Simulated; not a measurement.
**Compressing AlGaAs2: a fit and a missing row**

AlGaAs2, R3m, a = 4.057 Å, c = 19.872 Å. The structure is a Materials Project entry; whether it is the stable form wasn't checked. The program: PBE, PAW, 420 eV, Γ-centred 12×12×12 mesh on 4 atoms, Gaussian smearing 0.02 eV; no spin polarisation. Shape and atoms are relaxed at each volume; pressure is positive in compression.

```
V (Å³/atom) P (GPa)
     22.190        ?
     22.898     2.09
     23.607     0.00
     24.315    -1.77
     25.023    -3.26
```

Question: Take V0 = 23.607 Å³/atom, fit the third-order Birch–Murnaghan form to the other rows, and predict the missing pressure.

Answer: With the Eulerian strain f = ½[(V0/V)^(2/3) − 1] and y = P/[3f(1 + 2f)^(5/2)], the form is the line y = B0 + 1.5 B0 (B0′ − 4) f. Rows (f, y): 0.01027, 64.5; -0.00975, 63.6; -0.01905, 62.9. Means f = -0.006177, y = 63.667; Σ(Δf)² = 0.0004490, ΣΔfΔy = 0.02381; the slope is their ratio. y = 63.99 + 53.04 f GPa, so B0 = 64.0 GPa and B0′ = 4 + 2 × (53.04)/(3 × 63.99) = 4.55. At V = 22.190, f = 0.02107, y = 65.11 and P = 4.56 GPa. The run gave 4.56 GPa, the same to the digits shown. The form still works here, 33 % of the fitted range beyond its end.

Wall-clock times with 4 atoms in the input, where recorded: PBE cell relaxation, 58 s on 4 threads of Arm Neoverse V2; PBE fixed-volume relaxation (4 runs), 93 s to 2.3 min each on one thread of Intel Xeon Platinum 8259CL (Skylake/Cascade Lake). The times give a sense of scale, and aren't a controlled comparison. The hosts were shared with other jobs. The program was a development build.
